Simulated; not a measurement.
**TlF: Electric field gradients**

The cell is an entry of the Crystallography Open Database (COD) whose atoms were relaxed with r2SCAN, the cell held.

```
CELL_PARAMETERS angstrom
3.78283 0.00000 0.00000
0.00000 3.78283 0.00000
0.00000 0.00000 6.12312
ATOMIC_POSITIONS crystal
Tl 0.50000 0.00000 0.25247
Tl 0.00000 0.50000 0.74753
F 0.50000 0.00000 0.85686
F 0.00000 0.50000 0.14314
```

Sites (sets of like atoms) are named by element and the number of their first atom in this list.

Computed with an electronic-structure code: DFT, r2SCAN, plane waves and PAW, scalar-relativistic, 500 eV cutoff, Γ-centred 9×9×6 k-points, Fermi–Dirac smearing 0.01 eV.

Conventions: |V_zz| ≥ |V_yy| ≥ |V_xx|, η = (V_xx − V_yy)/V_zz, C_Q = eQV_zz/h. Directions are in the Cartesian axes of the cell vectors above, for the atom listed; none is given where the gradient is under 0.02 or η is above 0.95.

**Question.** What field gradients does the calculation give at each kind of site?

**Answer.** 

```tsv
site	first atom	first shell	V_zz (10²¹ V/m²)	η	direction of V_zz (x, y, z)
Tl	1	5 F at 2.42–2.76 Å	-15.62	0.00	0.00 0.00 1.00
F	3	5 Tl at 2.42–2.76 Å	0.84	0.00	0.00 0.00 1.00
```

An axis of threefold or higher order runs through Tl and F, so V_zz lies along it and η is zero.

Spin–orbit coupling is left out, which by the program's warning shifts gradients at and beside Tl by some per cent, and by up to a factor of two.

Run time: the run behind this (4 atoms in its input) took 65 s of wall time on one thread of Arm Neoverse V2, with a peak memory of 0.66 GiB. The command was `dft run input.yaml --threads 1 --pin off --max-ram 3072MiB --backend cpu --events-out ev --progress --plain --runs-dir out`. The host was shared with other jobs. The program was a development build.
